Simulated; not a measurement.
**SrIr2: do energies and stresses tell the same story?**

Method: DFT PBEsol, scalar-relativistic, plane waves, PAW.

Settings: cutoff 420 eV, Γ-centred mesh 8×8×8 on the computed 6-atom cell, Gaussian smearing of 0.10 eV; no spin polarisation.

Relaxed cell: Fd-3m, a = 7.639 Å, b = 7.639 Å, c = 7.639 Å, α = 90.00°, β = 90.00°, γ = 90.00°, 6 atoms in the primitive cell. Whether it is the stable form of this composition wasn't checked.

Energies at zero smearing and pressures from the stress tensor, at volumes with shape and atoms relaxed:
| V (Å³/atom) | E − E(first) (meV/atom) | P (GPa) |
| --- | --- | --- |
| 17.462 | 0.00 | 11.97 |
| 18.020 | -29.89 | 5.47 |
| 18.577 | -39.02 | 0.00 |
| 19.134 | -30.68 | -4.60 |
| 19.692 | -7.67 | -8.46 |

Check P = −dE/dV between neighbouring volumes, and get the bulk modulus from the pressures alone.

With 1 eV/Å³ = 160.2 GPa:
```
middle V (Å³/atom)  −ΔE/ΔV (GPa) mean P (GPa)
            17.741         8.594         8.720
            18.298         2.623         2.734
            18.856        -2.397        -2.299
            19.413        -6.613        -6.527
```

The two differ by 0.13 GPa at most. The mean of two end pressures misses the average over a step by about ΔV² P″/12, up to 0.09 GPa here; with that taken off 0.03 GPa remains. The stress is the derivative of the free energy, not of the energy at zero smearing, and with free energies 0.00 GPa remains. Around V = 18.577 Å³/atom, the two neighbours give B = −V ΔP/ΔV = 18.577 × 10.07 / 1.115 = 167.8 GPa, against B0 = 167.0 GPa from the Birch–Murnaghan fit of the energies.

Spin–orbit coupling is left out, which can shift energies with elements as heavy as these.

Wall time of the runs with 6 atoms in the input, where recorded: PBEsol single point (8 runs), 7.6 to 64 s each; PBEsol cell relaxation, 38 s. They ran on one thread of Arm Neoverse V2. Launch command: `dft run input.yaml --threads 1 --pin off --max-ram 2560MiB --backend cpu --events-out ev --progress --plain --runs-dir out`. The times give a sense of scale, and aren't a controlled comparison. The hosts were shared, so the times are rough. The program was a development build.
